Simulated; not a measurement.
## Ga₂Cu: what a set of calculations says

Plane-wave DFT with scalar-relativistic PAW potentials. The crystal relaxes under PBE to P4/mmm with a = 2.860 Å, c = 5.845 Å, 15.94 Å³/atom. No spin polarisation.

```
Ga Cu
1.0
     2.85983    0.00000    0.00000
     0.00000    2.85983    0.00000
     0.00000    0.00000    5.84522
Ga Cu
2 1
Cartesian
  1.4299 1.4299 1.6548
  1.4299 1.4299 4.1904
  0.0000 0.0000 0.0000
```

Each line comes from a run of its own, at the level named and at that level's relaxed cell.

- Compression. PBEsol: B0 = 91 GPa, B' = 5.0.
- Elasticity. PBEsol: B = 94, G = 41, E = 108 GPa, ν = 0.31 (Hill).
- Under pressure. PBE: at 60 GPa the volume is 71.4 % of its rest value, relaxed within the start's symmetry (group found there: P4/mmm).

All values are for 0 K without zero-point motion.

Time and hardware: 13 of the runs behind this needed 37 s to 17 min of wall time each (median 97 s), on one thread of Arm Neoverse V2 or Intel Xeon Platinum 8488C (Sapphire Rapids), where recorded. Some shared hosts; development build.
